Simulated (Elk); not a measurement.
Na2S:

```
S Na
1.0
     0.00000    3.27350    3.27350
     3.27350    0.00000    3.27350
     3.27350    3.27350    0.00000
S Na
1 2
Cartesian
  0.0000 0.0000 0.0000
  4.9102 4.9102 4.9102
  1.6367 1.6367 1.6367
```

Base run:

```yaml
Program: Elk 11.2.3 (patched build)
Functional: PBEsol
Potentials_or_basis: APW+lo
rgkmax: 8
k_mesh: 7 × 7 × 7
Occupations: fermi-dirac, width 0.05 eV
Spin: no spin polarisation
```

Its results: band gap on the k mesh 2.36 eV, direct.

Problem. The run is repeated on the same cell with these changes: functional from PBEsol to LDA. What comes out?

Solution. Band gap on the k mesh 2.24 eV, direct.

Wall time of the runs with 3 atoms in the input: LDA band structure, 5.3 s; PBEsol band structure, 6 s. They ran on 8 threads of AMD EPYC 9R45 (Zen 5). This isn't a like-for-like benchmark. The hosts were shared, so the times are rough.
